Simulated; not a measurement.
Space group Pmmn:1 (No. 59). a = 3.568 Å, b = 4.110 Å, c = 8.978 Å, α = 90.00°, β = 90.00°, γ = 90.00°
| atom | site | symmetry | x | y | z |
| --- | --- | --- | --- | --- | --- |
| Hf | 2b | mm2 | 0.0000 | 0.5000 | 0.0960 |
| Br | 2a | mm2 | 0.5000 | 0.5000 | 0.3274 |
| N | 2a | mm2 | 0.5000 | 0.5000 | 0.9663 |

Equation of state of this HfBrN structure (not necessarily the ground state), with shape and atoms relaxed at each volume where symmetry leaves them free. Level of theory: DFT r2SCAN, scalar-relativistic, plane waves, PAW.

Cutoff 500 eV; k points 8×8×4 on the computed 6-atom cell (Γ-centred); Gaussian smearing, width 0.02 eV; no spin polarisation.

| V (Å³/atom) | E − E(largest V) (meV/atom) | P (GPa) | gap on mesh (eV) |
| --- | --- | --- | --- |
| 20.628 | 3.64 | 1.64 | 2.52 |
| 21.287 | -0.82 | 0.61 | 2.52 |
| 21.945 | -1.97 | 0.01 | 2.52 |
| 22.603 | -1.35 | -0.27 | 2.52 |
| 23.262 | 0.00 | -0.36 | 2.52 |

Q: Fit a third-order Birch–Murnaghan equation to E(V).

A: V0 = 21.96 Å³/atom, B0 = 14 GPa, B0' = 23.1. B0' is unusual or poorly fixed by this range.

Spin-orbit coupling is left out, which matters for the bands of heavy elements. The cell holds layers, and where no dispersion correction was added their binding is poorly described.

Wall times with 6 atoms in the input, where recorded: r2SCAN fixed-volume relaxation (4 runs), 89 s to 2.1 min each on one thread (processor not recorded); r2SCAN cell relaxation, 17 min on one thread of Arm Neoverse N1. This isn't a like-for-like benchmark. Some hosts were shared, so the times are rough. The program was a development build.
